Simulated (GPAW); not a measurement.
# Cu3Pd (Pm-3m) in GPAW: settings compared

The runs below take Cu3Pd through relaxation of cell and atoms, with PBEsol+D3(BJ)+ATM, PBEsol+D4.

Everything below comes from runs of GPAW 26.7.0. Logs are shortened: lines on timing, memory, paths and dates and some standing lists are left out, and cuts for length are marked. The log counts tension as positive stress, the text compression.

## 1. Starting point

It takes space group Pm-3m (No. 221, cubic). The conventional cell has a = 3.690 Å, b = 3.690 Å, c = 3.690 Å, α = 90.00°, β = 90.00°, γ = 90.00°. Around Pd (site symmetry m-3m) lie 12 Cu at 2.61 Å. Around Cu (site symmetry 4/mmm) lie 4 Pd at 2.61 Å and 8 Cu at 2.61 Å.

## 2. Relaxation of cell and atoms, PBEsol+D3(BJ)+ATM

File run.py:

```python
from ase import Atoms
from ase.calculators.mixing import SumCalculator
from ase.filters import FrechetCellFilter
from ase.io import write
from ase.optimize import BFGS
from dftd3.ase import DFTD3
from gpaw import GPAW, PW, setup_paths

setup_paths.insert(0, '.')

atoms = Atoms(['Pd', 'Cu', 'Cu', 'Cu'],
              cell=[[3.69, 0.0, 0.0],
                    [0.0, 3.69, 0.0],
                    [0.0, 0.0, 3.69]],
              scaled_positions=[[0.0, 0.0, 0.0],
                                [0.5, 0.5, 0.0],
                                [0.5, 0.0, 0.5],
                                [0.0, 0.5, 0.5]],
              pbc=True)

calc = GPAW(mode=PW(600),
            xc='PBEsol',
            kpts={'size': (7, 7, 7), 'gamma': True},
            occupations={'name': 'fermi-dirac', 'width': 0.05},
            nbands=45,
            convergence={'density': 1e-05, 'forces': 0.0001},
            maxiter=150,
            txt='gpaw.txt')
atoms.calc = SumCalculator([calc, DFTD3(damping='d3bj', params_tweaks=dict(method='pbesol', atm=True))])
opt = BFGS(FrechetCellFilter(atoms), trajectory='relax.traj', logfile='-')
done = opt.run(fmax=0.02, steps=60)
calc.write('gs.gpw')
write('result.traj', atoms)
print('Converged:', done)
print('Cell:', atoms.cell.cellpar().round(4))
print('Volume:', round(atoms.get_volume(), 4))
print(atoms.get_scaled_positions().round(5))
```

Potentials or basis: PAW data sets generated in the run's folder for this functional, pw.

Launch:

```console
> gpaw-setup -f PBEsol Cu Pd
> OMP_NUM_THREADS=1 python run.py
```

gpaw.txt:

```text
__  _  _
 | _ |_)|_||  |
 |__||  | ||/\| - 26.7.0

Input parameters:
  mode=PW(ecut=600.0),
  convergence={'density': 1e-05, 'forces': 0.0001},
  kpts=MonkhorstPack(size=(7, 7, 7), gamma=True),
  maxiter=150,
  nbands=45,
  occupations=Occupations(name='fermi-dirac', width=0.05),
  xc=XC(name='PBEsol')

Diagonalizing LCAO Hamiltonian
Converting LCAO to pw mode
   .--------.
  /|        |
 * |        |
 | |        |
 |Cu        |
 | .-Cu-----.
 |/   Cu   /
 Pd-------*

Atoms  # Å, Bohr magnetons
|   | symbol |        x |        y |        z |    initial magnetic moments |
|---|--------|----------|----------|----------|-----------------------------|
| 0 |     Pd | 0.000000 | 0.000000 | 0.000000 | ( 0.0000,  0.0000,  0.0000) |
| 1 |     Cu | 1.845000 | 1.845000 | 0.000000 | ( 0.0000,  0.0000,  0.0000) |
| 2 |     Cu | 1.845000 | 0.000000 | 1.845000 | ( 0.0000,  0.0000,  0.0000) |
| 3 |     Cu | 0.000000 | 1.845000 | 1.845000 | ( 0.0000,  0.0000,  0.0000) |

Unit cell  # Å
| periodic |        x |        y |        z |  lengths |    angles |
|----------|----------|----------|----------|----------|-----------|
|      yes | 3.690000 | 0.000000 | 0.000000 | 3.690000 | 90.000000 |
|      yes | 0.000000 | 3.690000 | 0.000000 | 3.690000 | 90.000000 |
|      yes | 0.000000 | 0.000000 | 3.690000 | 3.690000 | 90.000000 |

Number of symmetries: 48
Symmetry operations  # r_c * U_cc + t_c -> r_c
|    | kind |            matrix            |
|----|------|------------------------------|
|  0 |  E   |  1, 0, 0,  0, 1, 0,  0, 0, 1 |
|  1 |  σ   |  1, 0, 0,  0, 1, 0,  0, 0,-1 |
|  2 |  σ   |  1, 0, 0,  0, 0, 1,  0, 1, 0 |
|  3 |  C4  |  1, 0, 0,  0, 0, 1,  0,-1, 0 |
|  4 |  C4  |  1, 0, 0,  0, 0,-1,  0, 1, 0 |
|  5 |  σ   |  1, 0, 0,  0, 0,-1,  0,-1, 0 |
|  6 |  σ   |  1, 0, 0,  0,-1, 0,  0, 0, 1 |
|  7 |  C2  |  1, 0, 0,  0,-1, 0,  0, 0,-1 |
|  8 |  σ   |  0, 1, 0,  1, 0, 0,  0, 0, 1 |
[... 253 lines left out ...]
        Cu
            Cu
             Cu
       Pd

Atoms  # Å, Bohr magnetons
|   | symbol |         x |         y |         z |    initial magnetic moments |
|---|--------|-----------|-----------|-----------|-----------------------------|
| 0 |     Pd | -0.000000 | -0.000000 | -0.000000 | ( 0.0000,  0.0000,  0.0000) |
| 1 |     Cu |  1.840842 |  1.840842 | -0.000000 | ( 0.0000,  0.0000,  0.0000) |
| 2 |     Cu |  1.840842 | -0.000000 |  1.840842 | ( 0.0000,  0.0000,  0.0000) |
| 3 |     Cu | -0.000000 |  1.840842 |  1.840842 | ( 0.0000,  0.0000,  0.0000) |

Unit cell  # Å
| periodic |         x |        y |         z |  lengths |    angles |
[... 259 lines left out ...]
|        x |        y |       z |
|----------|----------|---------|
| -0.00000 | -0.00000 | 0.00000 |  # Pd   0
|  0.00000 |  0.00000 | 0.00000 |  # Cu   1
|  0.00000 | -0.00000 | 0.00000 |  # Cu   2
|  0.00000 |  0.00000 | 0.00000 |  # Cu   3

Interpolating wave functions to new cell

        Cu
            Cu
             Cu
       Pd

Atoms  # Å, Bohr magnetons
|   | symbol |         x |         y |         z |    initial magnetic moments |
|---|--------|-----------|-----------|-----------|-----------------------------|
| 0 |     Pd | -0.000000 |  0.000000 |  0.000000 | ( 0.0000,  0.0000,  0.0000) |
| 1 |     Cu |  1.814127 |  1.814127 | -0.000000 | ( 0.0000,  0.0000,  0.0000) |
| 2 |     Cu |  1.814127 | -0.000000 |  1.814127 | ( 0.0000,  0.0000,  0.0000) |
| 3 |     Cu |  0.000000 |  1.814127 |  1.814127 | ( 0.0000,  0.0000,  0.0000) |

Unit cell  # Å
| periodic |         x |         y |         z |  lengths |    angles |
|----------|-----------|-----------|-----------|----------|-----------|
|      yes |  3.628253 | -0.000000 |  0.000000 | 3.628253 | 90.000000 |
|      yes | -0.000000 |  3.628253 | -0.000000 | 3.628253 | 90.000000 |
|      yes |  0.000000 | -0.000000 |  3.628253 | 3.628253 | 90.000000 |

Number of symmetries: 48
Symmetry operations  # r_c * U_cc + t_c -> r_c
|    | kind |            matrix            |
|----|------|------------------------------|
|  0 |  E   |  1, 0, 0,  0, 1, 0,  0, 0, 1 |
|  1 |  σ   |  1, 0, 0,  0, 1, 0,  0, 0,-1 |
|  2 |  σ   |  1, 0, 0,  0, 0, 1,  0, 1, 0 |
|  3 |  C4  |  1, 0, 0,  0, 0, 1,  0,-1, 0 |
|  4 |  C4  |  1, 0, 0,  0, 0,-1,  0, 1, 0 |
|  5 |  σ   |  1, 0, 0,  0, 0,-1,  0,-1, 0 |
|  6 |  σ   |  1, 0, 0,  0,-1, 0,  0, 0, 1 |
|  7 |  C2  |  1, 0, 0,  0,-1, 0,  0, 0,-1 |
|  8 |  σ   |  0, 1, 0,  1, 0, 0,  0, 0, 1 |
[... 232 lines left out ...]
No gap
No difference between direct/indirect transitions

Stress tensor  # eV/Ang^3
|         x |         y |         z |
|-----------|-----------|-----------|
| -0.036733 | -0.000000 |  0.000000 |
| -0.000000 | -0.036733 | -0.000000 |
|  0.000000 | -0.000000 | -0.036733 |

Forces  # eV/Ang
|       x |        y |        z |
|---------|----------|----------|
| 0.00000 |  0.00000 |  0.00000 |  # Pd   0
| 0.00000 | -0.00000 |  0.00000 |  # Cu   1
| 0.00000 | -0.00000 | -0.00000 |  # Cu   2
| 0.00000 |  0.00000 |  0.00000 |  # Cu   3

Interpolating wave functions to new cell

        Cu
            Cu
             Cu
       Pd

Atoms  # Å, Bohr magnetons
|   | symbol |        x |         y |         z |    initial magnetic moments |
|---|--------|----------|-----------|-----------|-----------------------------|
| 0 |     Pd | 0.000000 |  0.000000 |  0.000000 | ( 0.0000,  0.0000,  0.0000) |
| 1 |     Cu | 1.816211 |  1.816211 | -0.000000 | ( 0.0000,  0.0000,  0.0000) |
| 2 |     Cu | 1.816211 | -0.000000 |  1.816211 | ( 0.0000,  0.0000,  0.0000) |
| 3 |     Cu | 0.000000 |  1.816211 |  1.816211 | ( 0.0000,  0.0000,  0.0000) |

Unit cell  # Å
| periodic |         x |         y |         z |  lengths |    angles |
|----------|-----------|-----------|-----------|----------|-----------|
|      yes |  3.632422 | -0.000000 |  0.000000 | 3.632422 | 90.000000 |
|      yes | -0.000000 |  3.632422 | -0.000000 | 3.632422 | 90.000000 |
|      yes |  0.000000 | -0.000000 |  3.632422 | 3.632422 | 90.000000 |

Number of symmetries: 48
Symmetry operations  # r_c * U_cc + t_c -> r_c
|    | kind |            matrix            |
|----|------|------------------------------|
|  0 |  E   |  1, 0, 0,  0, 1, 0,  0, 0, 1 |
|  1 |  σ   |  1, 0, 0,  0, 1, 0,  0, 0,-1 |
|  2 |  σ   |  1, 0, 0,  0, 0, 1,  0, 1, 0 |
|  3 |  C4  |  1, 0, 0,  0, 0, 1,  0,-1, 0 |
|  4 |  C4  |  1, 0, 0,  0, 0,-1,  0, 1, 0 |
|  5 |  σ   |  1, 0, 0,  0, 0,-1,  0,-1, 0 |
|  6 |  σ   |  1, 0, 0,  0,-1, 0,  0, 0, 1 |
|  7 |  C2  |  1, 0, 0,  0,-1, 0,  0, 0,-1 |
|  8 |  σ   |  0, 1, 0,  1, 0, 0,  0, 0, 1 |
[... 230 lines left out ...]
No gap
No difference between direct/indirect transitions

Stress tensor  # eV/Ang^3
|         x |         y |         z |
|-----------|-----------|-----------|
| -0.032403 |  0.000000 |  0.000000 |
|  0.000000 | -0.032403 | -0.000000 |
|  0.000000 | -0.000000 | -0.032403 |

Forces  # eV/Ang
|        x |       y |        z |
|----------|---------|----------|
| -0.00000 | 0.00000 | -0.00000 |  # Pd   0
|  0.00000 | 0.00000 |  0.00000 |  # Cu   1
|  0.00000 | 0.00000 | -0.00000 |  # Cu   2
| -0.00000 | 0.00000 | -0.00000 |  # Cu   3

# Writing to gs.gpw (mode='')
```

stdout:

```text
Step          Energy          fmax
BFGS:    0      -19.521169        0.631700
BFGS:    1      -19.536821        0.547247
BFGS:    2      -19.579915        0.046654
BFGS:    3      -19.580346        0.002950
Converged: True
Cell: [ 3.6324  3.6324  3.6324 90.     90.     90.    ]
Volume: 47.928
[[0.  0.  0. ]
 [0.5 0.5 0. ]
 [0.5 0.  0.5]
 [0.  0.5 0.5]]
```

Wall time 2.5 min (1 thread of Arm Neoverse V1, shared host); peak memory 0.25 GiB.

Results:

- Free energy: -19.5862 eV
- Relaxed volume: 11.98 Å³/atom
- Relaxed cell: a = 3.632 Å, b = 3.632 Å, c = 3.632 Å, α = 90.00°, β = 90.00°, γ = 90.00°
- Space group after relaxing (to 0.05 Å): Pm-3m (No. 221)
- Energy gained by relaxing: 14.8 meV/atom
- Ionic steps: 4
- Pressure after relaxing: 0.0 GPa
- Band gap on the k mesh: none (metal or under the smearing width)
- Dispersion energy per atom: -0.482 eV

Step by step:
```
step  energy change (eV)  largest force (eV/Å)  pressure (GPa)  volume (Å³)
   1              0.0000                0.0000           -8.06        50.24
   2             -0.0157                0.0000           -7.03        49.90
   3             -0.0587                0.0000            0.63        47.76
   4             -0.0592                0.0000           -0.04        47.93
```

Final structure:
```yaml
crystal:
  lattice:
    - [3.63242, 0.00000, 0.00000]
    - [0.00000, 3.63242, 0.00000]
    - [0.00000, 0.00000, 3.63242]
  atoms:
    - { symbol: Pd, position: [0.00000, 0.00000, 0.00000] }
    - { symbol: Cu, position: [0.50000, 0.50000, 0.00000] }
    - { symbol: Cu, position: [0.50000, 0.00000, 0.50000] }
    - { symbol: Cu, position: [0.00000, 0.50000, 0.50000] }
```

Caveat: with these Cu and Au data sets, volumes or pressures lay over 1.5 % or 2 GPa off other programs in two to four cells of ten; the real-space grid changes only in steps as the cell moves; pairwise dispersion overbinds metals, which lowers pressure and volume.

## 3. Relaxation of cell and atoms, PBEsol+D4

run.py, as its differences from that of step 2:

```diff
@@ -5,3 +5,3 @@
 from ase.optimize import BFGS
-from dftd3.ase import DFTD3
+from dftd4.ase import DFTD4
 from gpaw import GPAW, PW, setup_paths
@@ -28,3 +28,3 @@
             txt='gpaw.txt')
-atoms.calc = SumCalculator([calc, DFTD3(damping='d3bj', params_tweaks=dict(method='pbesol', atm=True))])
+atoms.calc = SumCalculator([calc, DFTD4(method='pbesol')])
 opt = BFGS(FrechetCellFilter(atoms), trajectory='relax.traj', logfile='-')
```

Potentials or basis: PAW data sets generated in the run's folder for this functional, pw.

Launch:

```console
> gpaw-setup -f PBEsol Cu Pd
> OMP_NUM_THREADS=1 python run.py
```

gpaw.txt:

```text
__  _  _
 | _ |_)|_||  |
 |__||  | ||/\| - 26.7.0

Input parameters:
  mode=PW(ecut=600.0),
  convergence={'density': 1e-05, 'forces': 0.0001},
  kpts=MonkhorstPack(size=(7, 7, 7), gamma=True),
  maxiter=150,
  nbands=45,
  occupations=Occupations(name='fermi-dirac', width=0.05),
  xc=XC(name='PBEsol')

Diagonalizing LCAO Hamiltonian
Converting LCAO to pw mode
   .--------.
  /|        |
 * |        |
 | |        |
 |Cu        |
 | .-Cu-----.
 |/   Cu   /
 Pd-------*

Atoms  # Å, Bohr magnetons
|   | symbol |        x |        y |        z |    initial magnetic moments |
[... 855 lines left out ...]
| 0 |     Pd |  0.000000 | -0.000000 |  0.000000 | ( 0.0000,  0.0000,  0.0000) |
| 1 |     Cu |  1.820528 |  1.820528 | -0.000000 | ( 0.0000,  0.0000,  0.0000) |
| 2 |     Cu |  1.820528 |  0.000000 |  1.820528 | ( 0.0000,  0.0000,  0.0000) |
| 3 |     Cu | -0.000000 |  1.820528 |  1.820528 | ( 0.0000,  0.0000,  0.0000) |

Unit cell  # Å
| periodic |         x |        y |         z |  lengths |    angles |
|----------|-----------|----------|-----------|----------|-----------|
|      yes |  3.641056 | 0.000000 |  0.000000 | 3.641056 | 90.000000 |
|      yes | -0.000000 | 3.641056 | -0.000000 | 3.641056 | 90.000000 |
|      yes | -0.000000 | 0.000000 |  3.641056 | 3.641056 | 90.000000 |

Number of symmetries: 48
Symmetry operations  # r_c * U_cc + t_c -> r_c
|    | kind |            matrix            |
|----|------|------------------------------|
|  0 |  E   |  1, 0, 0,  0, 1, 0,  0, 0, 1 |
|  1 |  σ   |  1, 0, 0,  0, 1, 0,  0, 0,-1 |
|  2 |  σ   |  1, 0, 0,  0, 0, 1,  0, 1, 0 |
|  3 |  C4  |  1, 0, 0,  0, 0, 1,  0,-1, 0 |
|  4 |  C4  |  1, 0, 0,  0, 0,-1,  0, 1, 0 |
|  5 |  σ   |  1, 0, 0,  0, 0,-1,  0,-1, 0 |
|  6 |  σ   |  1, 0, 0,  0,-1, 0,  0, 0, 1 |
|  7 |  C2  |  1, 0, 0,  0,-1, 0,  0, 0,-1 |
|  8 |  σ   |  0, 1, 0,  1, 0, 0,  0, 0, 1 |
[... 229 lines left out ...]
No gap
No difference between direct/indirect transitions

Stress tensor  # eV/Ang^3
|         x |         y |         z |
|-----------|-----------|-----------|
| -0.023701 | -0.000000 |  0.000000 |
| -0.000000 | -0.023701 |  0.000000 |
|  0.000000 |  0.000000 | -0.023701 |

Forces  # eV/Ang
|        x |       y |        z |
|----------|---------|----------|
| -0.00000 | 0.00000 | -0.00000 |  # Pd   0
| -0.00000 | 0.00000 |  0.00000 |  # Cu   1
| -0.00000 | 0.00000 |  0.00000 |  # Cu   2
|  0.00000 | 0.00000 |  0.00000 |  # Cu   3

# Writing to gs.gpw (mode='')
```

stdout:

```text
Step          Energy          fmax
BFGS:    0      -18.901969        0.529069
BFGS:    1      -18.912943        0.458707
BFGS:    2      -18.943278        0.034222
BFGS:    3      -18.943508        0.001508
Converged: True
Cell: [ 3.6411  3.6411  3.6411 90.     90.     90.    ]
Volume: 48.2705
[[0.  0.  0. ]
 [0.5 0.5 0. ]
 [0.5 0.  0.5]
 [0.  0.5 0.5]]
```

Run time: 2.5 min. Hardware: 1 thread of Arm Neoverse V1, shared host; peak memory 0.25 GiB.

Results:

```yaml
Free_energy: -18.9494 eV
Relaxed_volume: 12.07 Å³/atom
Relaxed_cell: a = 3.641 Å, b = 3.641 Å, c = 3.641 Å, α = 90.00°, β = 90.00°, γ = 90.00°
Space_group_after_relaxing_to_0.05_Å: Pm-3m (No. 221)
Energy_gained_by_relaxing: 10.4 meV/atom
Ionic_steps: 4
Pressure_after_relaxing: 0.0 GPa
Band_gap_on_the_k_mesh: none (metal or under the smearing width)
Dispersion_energy_per_atom: -0.320 eV
```

The path:
```tsv
step	energy change (eV)	largest force (eV/Å)	pressure (GPa)	volume (Å³)
1	0.0000	0.0000	-6.75	50.24
2	-0.0110	0.0000	-5.88	49.96
3	-0.0413	0.0000	0.46	48.15
4	-0.0415	0.0000	-0.02	48.27
```

Final structure:
```yaml
crystal:
  lattice:
    - [3.64106, 0.00000, 0.00000]
    - [0.00000, 3.64106, 0.00000]
    - [0.00000, 0.00000, 3.64106]
  atoms:
    - { symbol: Pd, position: [0.00000, 0.00000, 0.00000] }
    - { symbol: Cu, position: [0.50000, 0.50000, 0.00000] }
    - { symbol: Cu, position: [0.50000, 0.00000, 0.50000] }
    - { symbol: Cu, position: [0.00000, 0.50000, 0.50000] }
```

Caveat: with these Cu and Au data sets, volumes or pressures lay over 1.5 % or 2 GPa off other programs in two to four cells of ten; the real-space grid changes only in steps as the cell moves; pairwise dispersion overbinds metals, which lowers pressure and volume.
